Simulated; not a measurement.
BaCuGe under pressure: fit and missing row

BaCuGe, P-6m2, a = 4.281 Å, c = 4.995 Å. The structure is a Materials Project entry; whether it is the stable form wasn't checked. The program: PBE, PAW, 420 eV, Γ-centred 12×12×8 mesh on 3 atoms, Gaussian smearing 0.10 eV; no spin polarisation. Cell and atoms are relaxed at each pressure, and no other structure is tried, so the rows at high pressure may lie past a change of phase.

```tsv
V (Å³/atom)	P (GPa)
?	60.05
18.960	30.01
21.402	14.99
23.142	8.02
24.947	2.97
26.430	0.01
28.595	-3.00
```

Task: Take V0 = 26.430 Å³/atom, count pressures from its P0 = 0.01 GPa, fit the third-order Birch–Murnaghan form to the other rows, and predict the missing volume.

Result: With the Eulerian strain f = ½[(V0/V)^(2/3) − 1] and y = (P − P0)/[3f(1 + 2f)^(5/2)], the form is the line y = B0 + 1.5 B0 (B0′ − 4) f. Rows (f, y): 0.12394, 46.4; 0.07553, 46.5; 0.04630, 46.2; 0.01962, 45.7; -0.02557, 44.7. Means f = 0.04796, y = 45.900; Σ(Δf)² = 0.01275, ΣΔfΔy = 0.1479; the slope is their ratio. y = 45.34 + 11.61 f GPa, so B0 = 45.3 GPa and B0′ = 4 + 2 × (11.61)/(3 × 45.34) = 4.17. P = 60.05 GPa is met at f = 0.18893 (y = 47.53), so V = V0 (1 + 2f)^(−3/2) = 16.341 Å³/atom. The run gave 15.009 Å³/atom, so the fit is 1.332 Å³/atom too high, 9.8 % of the span of the series, against an rms of 0.020 Å³/atom on the fitted rows. The row lies outside the fitted range. A fourth-order term fitted to the same rows gives P = 78.41 GPa at this row's volume (the line 84.73, the run 60.05), which recovers part of the miss.

The mesh isn't the same in all rows (12×12×8, 12×12×10).

Timing: 7 of the runs behind this (inputs of 3 atoms) took 20 to 88 s of wall time each (median 33 s), on one thread (processor not recorded). Among them: PBE cell relaxation, 77 s. The program was a development build.
